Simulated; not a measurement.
# Calculated quadrupolar parameters for Mo2C

The cell is a COD entry whose atoms were relaxed with PBE, the cell held.

Space group Pbcn (No. 60); a = 4.7350, b = 6.0250, c = 5.2100 Å.

```
site  Wyckoff  site symmetry       x       y       z
  Mo       8d              1  0.2461  0.1227  0.0794
   C       4c            .2.  0.0000  0.3773  0.2500
```

One atom of each set is listed.

The numbers come from a DFT calculation (PBE, plane waves and PAW (field gradients read without the response of the frozen cores, which leaves them typically 4 to 6 % off), scalar-relativistic, 420 eV cutoff, Γ-centred 7×6×7 k-points, Fermi–Dirac smearing 0.05 eV).

C_Q = eQV_zz/h, which is 24.18 MHz for Q = 1 b and V_zz = 10²¹ V/m²; η = (V_xx − V_yy)/V_zz.

⁹⁵Mo: I = 5/2, Q = -22.00 mb. Q values from Pyykkö, Mol. Phys. 116, 1328 (2018).

Task: Give the quadrupolar parameters of the distinct sites.

Result: 

```
site  atoms          first shell  V_xx, V_yy, V_zz (10²¹ V/m²)     η  C_Q (MHz)
  Mo      8   3 C at 2.10–2.12 Å             1.28, 4.99, -6.27  0.59       3.34
   C      4  6 Mo at 2.10–2.12 Å            0.022, 0.21, -0.23  0.81          –
```

C has no stable isotope with a ground-state quadrupole moment in the table, so no C_Q is given.

The run finds no gap above 0.1 eV (a metal, or nearly one), so the gradients can move by 10 % or more with the k-mesh. Without spin–orbit coupling (the program notes it for Mo) the gradients can shift by some per cent, and by up to a factor of two, as the program warns.

Run time: the run behind this (12 atoms in its input) needed 81 s (wall time) on one thread of Intel Xeon 6975P-C (Granite Rapids), with a peak memory of 0.89 GiB. The command was `dft run input.yaml --threads 1 --pin off --max-ram 3072MiB --backend cpu --events-out ev --progress --plain --runs-dir out`. The host was shared with other jobs. The program was a development build.
